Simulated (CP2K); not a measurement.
Here is a CP2K 2026.2 calculation.

File al2o3_scf.inp:

```
&GLOBAL
  PROJECT al2o3_scf
  RUN_TYPE ENERGY_FORCE
  PRINT_LEVEL LOW
&END GLOBAL
&FORCE_EVAL
  METHOD QS
  STRESS_TENSOR ANALYTICAL
  &DFT
    BASIS_SET_FILE_NAME BASIS_MOLOPT_UZH
    POTENTIAL_FILE_NAME POTENTIAL_UZH
    &MGRID
      CUTOFF 600
      REL_CUTOFF 60
      NGRIDS 4
    &END MGRID
    &QS
      METHOD GPW
      EPS_DEFAULT 1.0E-10
    &END QS
    &KPOINTS
      SCHEME MONKHORST-PACK 10 10 10
      GAMMA_CENTERED T
      SYMMETRY T
      SYMMETRY_BACKEND SPGLIB
    &END KPOINTS
    &SCF
      SCF_GUESS ATOMIC
      EPS_SCF 1.0E-6
      MAX_SCF 100
      ADDED_MOS 16
      CHOLESKY OFF
      EPS_EIGVAL 1.0E-7
      &DIAGONALIZATION ON
        ALGORITHM STANDARD
      &END DIAGONALIZATION
      &MIXING ON
        METHOD BROYDEN_MIXING
        ALPHA 0.4
        BETA 1.5
        NBUFFER 8
      &END MIXING
      &SMEAR ON
        METHOD FERMI_DIRAC
        ELECTRONIC_TEMPERATURE 580.23
      &END SMEAR
    &END SCF
    &XC
      &XC_FUNCTIONAL
        &GGA_X_PBE
        &END GGA_X_PBE
        &GGA_C_PBE
        &END GGA_C_PBE
      &END XC_FUNCTIONAL
    &END XC
    &PRINT
      &KPOINTS ON
      &END KPOINTS
      &MULLIKEN ON
      &END MULLIKEN
      &MO ON
        ENERGIES T
        OCCUPATION_NUMBERS T
        &EACH
          QS_SCF 0
        &END EACH
        ADD_LAST NUMERIC
      &END MO
      &LOWDIN ON
      &END LOWDIN
      &HIRSHFELD ON
        SHAPE_FUNCTION DENSITY
      &END HIRSHFELD
      &E_DENSITY_CUBE ON
        STRIDE 2
      &END E_DENSITY_CUBE
      &V_HARTREE_CUBE ON
        STRIDE 2
      &END V_HARTREE_CUBE
      &ELF_CUBE ON
        STRIDE 2
      &END ELF_CUBE
    &END PRINT
  &END DFT
  &SUBSYS
    &CELL
      A 6.0214916558 0.0000000000 0.0000000000
      B 5.2733280499 2.9069525347 0.0000000000
      C 5.2733280499 1.3571986752 2.5706778863
      PERIODIC XYZ
    &END CELL
    &COORD
      SCALED
      Al  0.3099700000 0.2992630000 0.3050000000
      Al  0.8128420000 0.7946490000 0.8141980000
      O   0.1867180000 0.1954700000 0.1919340000
      O   0.4246110000 0.4154350000 0.4180510000
      O   0.9697940000 0.9608310000 0.9872860000
    &END COORD
    &KIND Al
      BASIS_SET TZVP-MOLOPT-PBE-GTH-q3
      POTENTIAL GTH-PBE-q3
    &END KIND
    &KIND O
      BASIS_SET TZVP-MOLOPT-PBE-GTH-q6
      POTENTIAL GTH-PBE-q6
    &END KIND
    &PRINT
      &ATOMIC_COORDINATES ON
      &END ATOMIC_COORDINATES
      &CELL ON
      &END CELL
    &END PRINT
  &END SUBSYS
  &PRINT
    &FORCES ON
    &END FORCES
    &STRESS_TENSOR ON
    &END STRESS_TENSOR
  &END PRINT
&END FORCE_EVAL
```

Potentials or basis: POTENTIAL_UZH Al GTH-PBE-q3, O GTH-PBE-q6; TZVP-MOLOPT-PBE-GTH basis.

The run is started by

```console
$ OMP_NUM_THREADS=1 cp2k.psmp -i al2o3_scf.inp -o al2o3_scf.out
```

Estimate the Mulliken charges.

Al +1.76, +2.26; O -1.47, -1.37, -1.17 e.

Predict the pressure.

7.8 GPa.

Forces in eV/Å, atoms in the order of the input:
```
Al   0.289  0.196  0.929
Al  -0.654  0.112 -0.284
O    1.291 -0.040  0.325
O   -0.801 -0.199  0.062
O   -0.088 -0.059 -1.026
```

Caveat: the basis of atomic orbitals isn't converged, which shifts pressures, moduli and gaps.

The PBE single point behind this (5 atoms in its input) took 7.9 min on one thread of Arm Neoverse V1. The host was shared, so the time is rough.
